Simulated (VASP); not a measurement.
# Zn: relaxation of the atoms with RPBE+D3(BJ)

The system is Zn, a slab with vacuum.

```
Zn
1.0
     2.66480    0.00000    0.00000
    -1.33240    2.30778    0.00000
     0.00000    0.00000   29.84010
Zn
7
Direct
  0.66667 0.33333 0.25134
  0.33333 0.66667 0.33423
  0.66667 0.33333 0.41711
  0.33333 0.66667 0.50000
  0.66667 0.33333 0.58289
  0.33333 0.66667 0.66577
  0.66667 0.33333 0.74866
```

The slab is cut from a database's or a generator's crystal, which needn't be the stable form of the element.

```yaml
Program: VASP 6.6.1
Task: relaxation of the atoms
Functional: RPBE
Dispersion: D3(BJ)
Potentials_or_basis: VASP PAW PBE potentials, release 64 (Zn)
Cutoff: 520 eV
k_mesh: 8 × 8 × 1
Occupations: fermi-dirac, width 0.05 eV
Spin: no spin polarisation
Dipole_correction: yes
Atoms_held_fixed_from_0: "[0, 1, 2]"
Further_INCAR_settings: ALGO = Normal; EDIFF = 1e-06; IBRION = 2; EDIFFG = -0.005; NSW = 60
```

```yaml
Energy_gained_by_relaxing: 149.4 meV/atom
Ionic_steps: 51
Band_gap_on_the_k_mesh: none (metal or under the smearing width)
Dispersion_energy_per_atom: -1.986 eV
```

The path:
```csv
step,energy change (eV),largest force (eV/Å),pressure (GPa)
1,0.0000,0.7160,-11.25
3,-0.1079,0.7006,-11.02
5,-0.3156,0.8410,-8.83
7,-0.3918,0.7614,-9.52
9,-0.2817,2.9035,-6.85
11,-0.5583,1.1971,-8.81
13,-0.6615,1.4996,-7.81
15,-0.7136,1.0776,-8.19
17,-0.8472,1.4797,-7.53
19,-0.9194,0.8439,-7.89
21,-0.9798,0.8660,-7.83
23,-0.9982,0.8369,-7.82
25,-1.0096,0.7706,-7.73
27,-1.0284,0.9586,-7.29
29,-1.0370,1.0449,-7.14
31,-1.0423,1.0052,-7.00
33,-1.0439,1.0388,-6.90
35,-1.0451,1.1466,-6.81
37,-1.0453,1.1413,-6.81
39,-1.0454,1.1381,-6.78
41,-1.0455,1.1417,-6.74
43,-1.0456,1.1534,-6.74
45,-1.0456,1.1536,-6.73
47,-1.0456,1.1533,-6.73
49,-1.0456,1.1567,-6.71
51,-1.0456,1.1633,-6.70
```

Final structure:
```
Zn
1.0
     2.66480    0.00000    0.00000
    -1.33240    2.30778    0.00000
     0.00000    0.00000   29.84010
Zn
7
Direct
  0.66667 0.33333 0.25134
  0.33333 0.66667 0.33423
  0.66667 0.33333 0.41711
  0.33333 0.66667 0.48592
  0.66667 0.33333 0.55457
  0.33333 0.66667 0.62356
  0.66667 0.33333 0.69439
```

Levels at points of the mesh, in eV from the Fermi level:
```
           k point  band 40  band 41  band 42  band 43  band 44  band 45
(0.00, 0.00, 0.00)    -6.62    -5.40    -3.31    -2.32     0.48     2.55
(0.50, 0.00, 0.00)    -2.00    -1.75    -1.40     0.38     0.87     1.04
```

Wall time 35 min on 1 thread of AMD EPYC 9R45 96-Core Processor (Zen 5), on a shared host, peak memory 0.29 GiB.

Caveat: the PAW data sets were made with another functional, which shifts forces and pressure a little.
